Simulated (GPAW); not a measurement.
The system is ZnS.

```xyz
2
Lattice="0.0000 2.7020 2.7020 2.7020 0.0000 2.7020 2.7020 2.7020 0.0000" Properties=species:S:1:pos:R:3 pbc="T T T"
Zn    4.0530    4.0530    4.0530
S     0.0000    0.0000    0.0000
```

- Program: GPAW 26.7.0
- Task: relaxation of cell and atoms
- Functional: PBEsol
- Dispersion: D3
- Potentials or basis: PAW data sets generated in the run's folder for this functional
- Cutoff: 600 eV
- Basis: pw
- k mesh: 9 × 9 × 9
- Occupations: fermi-dirac, width 0.05 eV
- Spin: no spin polarisation

At the start: pressure -4.1 GPa; volume 19.73 Å³/atom.

Problem. How do energy, volume and symmetry change on relaxing?

Solution. Over 4 steps the energy falls by 13.3 meV/atom and the volume is 18.71 Å³/atom (-5.2 %); space group F-43m (No. 216, to 0.05 Å).

The path:
| step | energy change (eV) | largest force (eV/Å) | pressure (GPa) | volume (Å³) |
| --- | --- | --- | --- | --- |
| 1 | 0.0000 | 0.0000 | -4.11 | 39.45 |
| 2 | -0.0097 | 0.0000 | -3.35 | 39.03 |
| 3 | -0.0265 | 0.0000 | 0.26 | 37.30 |
| 4 | -0.0267 | 0.0000 | -0.01 | 37.42 |

Final structure:
```
Zn S
1.0
     0.00000    2.65478    2.65478
     2.65478    0.00000    2.65478
     2.65478    2.65478    0.00000
Zn S
1 1
Cartesian
  3.9822 3.9822 3.9822
  0.0000 0.0000 0.0000
```

Caveat: the real-space grid changes only in steps as the cell moves.

The PBEsol+D3 cell relaxation behind this (2 atoms in its input) needed 98 s (wall time) on one thread of Intel Xeon Platinum 8375C (Ice Lake). The host was shared with other jobs, which can slow a run.
